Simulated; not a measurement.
The system is CuO.

```xyz
4
Lattice="1.9910 -2.1536 0.0000 1.9910 2.1536 0.0000 0.0000 0.0000 5.1559" Properties=species:S:1:pos:R:3 pbc="T T T"
Cu    0.9955   -1.0768    0.0000
Cu    0.9955    1.0768    2.5780
O     1.9910    0.0000    1.2890
O     1.9910    0.0000    3.8669
```

Measurements of this composition are mostly on another form, of space group No. 15.

| Quantity | Value |
| --- | --- |
| Program | unnamed code |
| Task | single point |
| Functional | PBE |
| Potentials or basis | built-in PAW |
| Cutoff | 420 eV (not typed: the program's choice for these potentials) |
| k mesh | 9 × 9 × 5 |
| Occupations | fermi-dirac, width 0.05 eV |
| Spin | no spin polarisation |

On this cell: pressure 1.4 GPa; largest force under 0.003 eV/Å; band gap on the k mesh none (metal or under the smearing width).

The same run follows on a disturbed copy (atoms moved at random, drawn with an rms of 0.05 Å):

```
Cu O
1.0
     1.99097   -2.15355    0.00000
     1.99097    2.15355    0.00000
     0.00000    0.00000    5.15593
Cu O
2 2
Cartesian
  0.9825 -1.0968 -0.0160
  0.9693 1.0564 2.5449
  1.9939 0.0278 1.2999
  2.0088 -0.0174 3.8223
```

Question: What does the disturbed cell give?

Answer: The energy (extrapolated to zero smearing) moves by +7.5 meV/atom; pressure 1.7 GPa; largest force 0.634 eV/Å; band gap on the k mesh none (metal or under the smearing width).

Forces in eV/Å, atoms in the order of the input:
```
Cu   0.286  0.308 -0.093
Cu   0.195  0.075  0.258
O   -0.182 -0.311 -0.522
O   -0.299 -0.072  0.357
```

Stress tensor (GPa, compression positive):
```
 2.25 -0.90 -0.93
-0.90  1.18  0.39
-0.93  0.39  1.58
```

Caveats: the run has no spin polarisation; semilocal functionals often make such compounds metallic where correlation or magnetic order opens a gap, which also shifts bond lengths.

Timing: of two timed runs behind this (PBE single point; inputs of 4 atoms), the shorter needed 4 s of wall time and the longer 13 s, on 2 threads of AMD EPYC 7R43 (Zen 3). Launch command: `dft run input.yaml --threads 2 --pin off --max-ram 5120MiB --backend cpu --events-out ev --progress --plain --runs-dir out`. The hosts were shared with other jobs. The program was a development build.
